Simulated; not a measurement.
The calculation used DFT PBE, scalar-relativistic, plane waves, PAW. All cells share a 420 eV cutoff and Γ-centred k meshes spaced about 0.3 Å⁻¹ or finer (0.25 for metals, 2π included). These runs have no spin polarisation.

A search over trial structures of NbCr₂ gave this relaxed cell.

```cif
data_structure
_symmetry_space_group_name_H-M 'P 1'
_symmetry_Int_Tables_number 1
_cell_length_a 4.9114
_cell_length_b 4.9114
_cell_length_c 4.9114
_cell_angle_alpha 60.000
_cell_angle_beta 60.000
_cell_angle_gamma 60.000
_cell_volume 83.77
loop_
_atom_site_label
_atom_site_type_symbol
_atom_site_fract_x
_atom_site_fract_y
_atom_site_fract_z
_atom_site_occupancy
Nb1 Nb 0.00000 0.00000 0.00000 1
Nb2 Nb 0.25000 0.25000 0.25000 1
Cr1 Cr 0.62500 0.62500 0.62500 1
Cr2 Cr 0.12500 0.62500 0.62500 1
Cr3 Cr 0.62500 0.62500 0.12500 1
Cr4 Cr 0.62500 0.12500 0.62500 1
```

Q: Is it a true minimum?

A: As far as tested, yes. The phonons on a 2×2×2 q mesh of the computed 6-atom cell show no imaginary mode. (Phonon run: 8×8×8 k mesh, Gaussian smearing of 0.10 eV.) The optical modes at Γ run from 190 to 402 cm⁻¹. The cell is of the cubic Laves (C15) type. Nb has 12 Cr at 2.88 Å and 4 Nb at 3.01 Å; Cr has 6 Cr at 2.46 Å and 6 Nb at 2.88 Å. It has the structure into which a cell as deposited in COD relaxes.

Spin polarisation was left out, though Cr can carry moments; a magnetic state may lie lower. Phonons of metals hang on the k mesh and the smearing.

Wall time of the runs, where recorded: PBE cell relaxation (3 runs, 6 atoms), 31 to 32 s each on one thread; PBE phonon run, 6.5 min on 3 threads. They ran on Arm Neoverse V1. Launch command of the longest: `dft run input.yaml --threads 3 --pin off --max-ram 7680MiB --backend cpu --events-out ev --progress --plain --runs-dir out`. The times give a sense of scale, and aren't a controlled comparison. The hosts were shared, and the program was a development build.
